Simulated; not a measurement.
A plane-wave DFT run (scalar-relativistic PAW potentials unless the input names others): input and command.

```yaml
crystal:
  lattice:
    - [2.9494884407, 1.7028879452, 4.8519538209]
    - [-2.9494884407, 1.7028879452, 4.8519538209]
    - [0.0, -3.4057758904, 4.8519538209]
  atoms:
    - { symbol: Pd, position: [0.5, 0.5, 0.0] }
    - { symbol: Pd, position: [0.0, 0.5, 0.5] }
    - { symbol: Pd, position: [0.5, 0.0, 0.5] }
    - { symbol: Pb, position: [0.0, 0.0, 0.0] }
    - { symbol: Pb, position: [0.5, 0.5, 0.5] }
    - { symbol: Se, position: [0.7880057068, 0.7880057068, 0.7880057068] }
    - { symbol: Se, position: [0.2119942932, 0.2119942932, 0.2119942932] }
basis:
  ecutwfc: 420
kpoints:
  mp_grid: { grid: [9, 9, 9] }
hamiltonian:
  xc: revpbe
scf:
  occupations: { method: gaussian, width: 0.01 }
  initial_density: { chi_scale: 0.1 }
output:
  forces: true
  eigenvalues: true
  stress: true
```

```bash
dft run input.yaml --threads 2 --pin off --max-ram 4096MiB --backend cpu --events-out ev --progress --plain --runs-dir out
```

Abridged log:
```
Basis set: ecut = 420 eV, 2801 PW (Γ), exchange–correlation on 80×80×80 points (8 copies of the dense FFT grid, shifted against one another)
Bands: 69, of which v1, the nominal top of the filled ones, is band 57 counted from 1 (56 counted from 0)
Symmetry: 12 space group operations
k-points: 85 of 729
SCF iter   1: F=—  HF=-55720.837538 eV  |F-HF|=—  |Δ(HF+E_count)|=         —  Δρ=8.01e-2  dr2=1.13e1  ethr=3.10e-3  ⟨swp⟩=6.3  Hψ=22098  notcnv=0  defer=89
SCF iter   2: F=—  HF=-55719.273009 eV  |F-HF|=—  |Δ(HF+E_count)|=    1.56e0  Δρ=3.63e-2  dr2=2.27e0  ethr=3.10e-3  ⟨swp⟩=2.0  Hψ=8598  notcnv=0  defer=452
SCF iter   3: F=—  HF=-55718.892409 eV  |F-HF|=—  |Δ(HF+E_count)|=   3.81e-1  Δρ=7.31e-3  dr2=6.39e-2  ethr=1.99e-3  ⟨swp⟩=2.0  Hψ=7376  notcnv=0  defer=452
SCF iter   4: F=—  HF=-55718.895101 eV  |F-HF|=—  |Δ(HF+E_count)|=   2.69e-3  Δρ=1.17e-3  dr2=1.73e-3  ethr=5.60e-5  ⟨swp⟩=2.4  Hψ=9583  notcnv=0  defer=439
SCF iter   5: F=—  HF=-55718.896148 eV  |F-HF|=—  |Δ(HF+E_count)|=   1.05e-3  Δρ=2.97e-4  dr2=2.71e-4  ethr=1.52e-6  ⟨swp⟩=2.0  Hψ=9832  notcnv=0  defer=439
SCF iter   6: F=—  HF=-55718.896163 eV  |F-HF|=—  |Δ(HF+E_count)|=   1.51e-5  Δρ=1.41e-4  dr2=7.85e-5  ethr=2.37e-7  ⟨swp⟩=2.0  Hψ=9253  notcnv=0  defer=439
SCF iter   7: F=—  HF=-55718.896153 eV  |F-HF|=—  |Δ(HF+E_count)|=   9.62e-6  Δρ=5.95e-5  dr2=1.41e-5  ethr=6.89e-8  ⟨swp⟩=2.0  Hψ=9258  notcnv=0  defer=439
SCF iter   8: F=—  HF=-55718.896152 eV  |F-HF|=—  |Δ(HF+E_count)|=   1.09e-6  Δρ=1.82e-5  dr2=7.98e-7  ethr=1.24e-8  ⟨swp⟩=2.0  Hψ=7385  notcnv=0  defer=439
SCF iter   9: F=-55718.896152 eV  HF=-55718.896152 eV  |F-HF|=1.83e-9  |Δ(HF+E_count)|=   1.31e-7  Δρ=4.79e-6  dr2=4.21e-8  ethr=8.77e-11  ⟨swp⟩=12.5  Hψ=30163  notcnv=0
SCF 1 converged in 9 iterations: F = -55718.896152 eV  dr2 = 4.21e-8
SCF converged after 9 iterations
Free energy (F): -55718.896152 eV
Harris-Foulkes:  -55718.896152 eV  (|F-HF|=1.83e-9)
Internal energy: -55718.895831 eV  (E = F + TS)
E sigma→0 (E₀):  -55718.895992 eV
Entropy (-TS):   -0.000321 eV (-0.046 meV/atom)
Fermi energy:    13.779944 eV
--- Forces (eV/Å), atoms counted from 1 ---
  atom   1  Pd     0.00000000     0.00000000     0.00000000
  atom   2  Pd     0.00000000     0.00000000     0.00000000
  atom   3  Pd     0.00000000     0.00000000     0.00000000
  atom   4  Pb     0.00000000     0.00000000     0.00000000
  atom   5  Pb     0.00000000     0.00000000     0.00000000
  atom   6  Se     0.00000000     0.00000000     0.44866409
  atom   7  Se     0.00000000     0.00000000    -0.44866409
--- Stress (GPa, compression-positive) ---
        7.095419       0.000000       0.000000
        0.000000       7.095419       0.000000
        0.000000       0.000000       7.428920
  P = ⅓ Tr σ = 7.2066 GPa (72.066 kbar)
```

Apart from outputs, empty bands and the relaxation, which only the reference makes, the input differs from a reference run on usual settings in scf.initial_density.chi_scale: not typed → 0.1; scf.occupations.width: 0.1 → 0.01; hamiltonian.xc: "pbesol" → "revpbe". The reference, at the same geometry, ended its own course with pressure 0.01 GPa, largest force 0.002 eV/Å, no gap on the mesh. This run converged in 9 SCF iterations with a total energy on another zero, pressure 7.21 GPa, largest force 0.449 eV/Å, no gap on the mesh. Its k mesh, for so narrow a smearing in a metal, is looser than usual. The Hamiltonian differs as well, so the change in the result can't be put down to that alone.

Time: 42 s on 2 threads of AMD EPYC 7R43 64-Core Processor (Zen 3), with other jobs on the host, peak memory 0.9 GiB.